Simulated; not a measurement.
**TaS2 under changes of volume**

One of the cells (20.191 Å³/atom); the others are scaled copies at fixed shape and fractional positions:

```
CELL_PARAMETERS angstrom
3.33852 0.00000 0.00000
-1.66926 2.89124 0.00000
0.00000 0.00000 12.55107
ATOMIC_POSITIONS crystal
Ta 0.00000 0.00000 0.75000
Ta 0.00000 0.00000 0.25000
S 0.33333 0.66667 0.37347
S 0.66667 0.33333 0.87347
S 0.66667 0.33333 0.62653
S 0.33333 0.66667 0.12653
```

The cell is a database's computed one.

- Program: an electronic-structure code
- Functional: LDA
- Potentials or basis: built-in PAW
- Cutoff: 420 eV (not typed: the program's choice for these potentials)
- k mesh: 9 × 9 × 3
- Occupations: fermi-dirac, width 0.05 eV
- Spin: spin-orbit coupling, no magnetisation

```csv
volume (Å³/atom),energy over the lowest point (meV/atom),pressure (GPa),largest force (eV/Å)
18.980,2.78,2.7,0.719
19.384,0.00,-0.4,0.360
19.788,4.48,-3.1,0.029
20.191,?,?,?
20.595,32.30,-7.7,0.563
20.999,54.36,-9.7,0.827
21.403,81.10,-11.4,1.072
```

Problem. What does the run at 20.191 Å³/atom give?

Solution. Energy over the lowest point 15.47 meV/atom; pressure -5.5 GPa; largest force 0.279 eV/Å.

Worked out: A Birch-Murnaghan fit of order 3 (a polynomial in V^(-2/3)) to the other rows has its minimum at 19.33 Å³/atom with B0 = V·E''(V) = 140 GPa and B' = 4.3 at fixed shape and positions, which overstates the stiffness. It gives 15.46 meV/atom at 20.191 Å³/atom, against the run's 15.47, and -dE/dV = -5.6 GPa, against -5.5.

Energies are extrapolated to zero smearing.

Caveats: the PAW data sets come from PBE, with cores solved anew for the run's functional, which leaves a small shift of forces and pressure; forces of over 1 eV/Å show positions far from the minimum, so gaps and moduli don't describe the material at rest (some runs).

Time and hardware: 7 timed runs behind this (LDA single point with spin-orbit coupling; inputs of 6 atoms) took 17 to 29 s of wall time each (median 20 s), on 2 threads of Arm Neoverse V1. Launch command: `dft run input.yaml --threads 2 --pin off --max-ram 5120MiB --backend cpu --events-out ev --progress --plain --runs-dir out`. The hosts were shared, and the program was a development build.
